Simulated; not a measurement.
Wanted: the native input for a run.

* Task: single point
* Functional: PBE
* Potentials or basis: built-in PAW
* Cutoff: 420 eV (not typed: the program's choice for these potentials)
* k mesh: 7 × 7 × 7
* Occupations: gaussian, width 0.012 eV
* Spin: no spin polarisation

The system is In2Au.

```xyz
3
Lattice="0.0000 3.2510 3.2510 3.2510 0.0000 3.2510 3.2510 3.2510 0.0000" Properties=species:S:1:pos:R:3 pbc="T T T"
Au    0.0000    0.0000    0.0000
In    4.8765    4.8765    4.8765
In    1.6255    1.6255    1.6255
```

The input as run:

input.yaml

```yaml
crystal:
  lattice:
    - [0.0, 3.251, 3.251]
    - [3.251, 0.0, 3.251]
    - [3.251, 3.251, 0.0]
  atoms:
    - { symbol: Au, position: [0.0, 0.0, 0.0] }
    - { symbol: In, position: [0.75, 0.75, 0.75] }
    - { symbol: In, position: [0.25, 0.25, 0.25] }
hamiltonian:
  xc: pbe
  pseudopotentials: { kind: paw }
kpoints:
  mp_grid: { grid: [7, 7, 7] }
scf:
  occupations: { method: gaussian, width: 0.012 }
output:
  forces: true
  stress: true
  eigenvalues: true
```

Potentials or basis: built-in PAW.

The run is started by

```bash
$ dft run input.yaml --threads 2 --pin off --max-ram 5632MiB --backend cpu --events-out ev --progress --plain --runs-dir out
```

It gave:

```json
{"Pressure": "5.6 GPa", "Band gap on the k mesh": "none (metal or under the smearing width)"}
```

Run time: 1.1 s on 2 threads of Arm Neoverse V2, with other jobs on the host, peak memory 0.35 GiB.
